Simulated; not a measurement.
Mg2NCl (R-3m) from a database of computed structures, relaxed with r2SCAN. The symmetry is R-3m (No. 166, trigonal); conventional cell a = 3.293 Å, c = 17.814 Å, 13.94 Å³ an atom. Mg has 3 N at 2.15 Å and 3 Cl at 2.74 Å; N has 6 Mg at 2.15 Å; Cl has 6 Mg at 2.74 Å.

The axes x, y and z are those of this cell:
```
Mg N Cl
1.0
     1.64661    0.95067    5.93796
    -1.64661    0.95067    5.93796
     0.00000   -1.90134    5.93796
Mg N Cl
2 1 1
Direct
  0.22291 0.22291 0.22291
  0.77709 0.77709 0.77709
  0.50000 0.50000 0.50000
  0.00000 0.00000 0.00000
```

Unstrained: With PBE the gap is 2.437 eV and direct, at Γ. r2SCAN gives a direct gap of 3.120 eV at Γ. HSE06 gives a direct gap of 3.650 eV at Γ. Meshes: PBE 10×10×10, r2SCAN 10×10×10, HSE06 6×6×6. Strains are changes of length per length. After each strain the atoms were relaxed again with r2SCAN within the symmetry that the strain leaves, so tilts or polar shifts that break it weren't tested; points keep the names that they have in the unstrained zone. Spin-unpolarised throughout; all numbers are computed.

Q: Estimate what uniaxial -0.8 % along y, other directions held does to the gap.

A: PBE: the gap goes from 2.437 to 2.440 eV (+0.003 eV); with r2SCAN the top three valence levels at Γ, grouped 2+1 from the top over 1033 meV, become 1+1+1 over 1098 meV. r2SCAN: the gap goes from 3.120 to 3.124 eV (+0.004 eV). HSE06: the gap goes from 3.650 to 3.660 eV (+0.010 eV). The r2SCAN energy rises by 0.6 meV an atom.

Q: Apply isotropic -2.53 % on every length. How far does the gap move, against the unstrained cell?

A: PBE: the gap goes from 2.437 to 2.872 eV (+0.435 eV); with r2SCAN the top three valence levels at Γ, grouped 2+1 from the top over 1033 meV, become 2+1 over 1151 meV. r2SCAN: the gap goes from 3.120 to 3.587 eV (+0.467 eV). HSE06: the gap goes from 3.650 to 4.147 eV (+0.497 eV). The r2SCAN energy rises by 24.4 meV an atom.

The splittings at Γ are without spin-orbit coupling, which regroups them where it is of like size.

Cost: 12 timed runs behind this (inputs of 4 atoms) took 3.7 s to 2.2 min of wall time each (median 17 s), on 2 to 4 threads of Arm Neoverse N1 or Arm Neoverse V1. Among them: PBE band structure, 4.3 s on 2 threads; PBE single point (2 runs), 3.7 to 9.2 s each on 4 threads; PBE relaxation, 8.2 s on 2 threads; r2SCAN single point (3 runs), 9.5 to 21 s each on 2 to 4 threads; r2SCAN relaxation, 26 s on 2 threads; HSE06 single point (3 runs), 1.9 to 2.2 min each on 2 to 4 threads. This isn't a like-for-like benchmark. The hosts were shared, and the program was a development build.
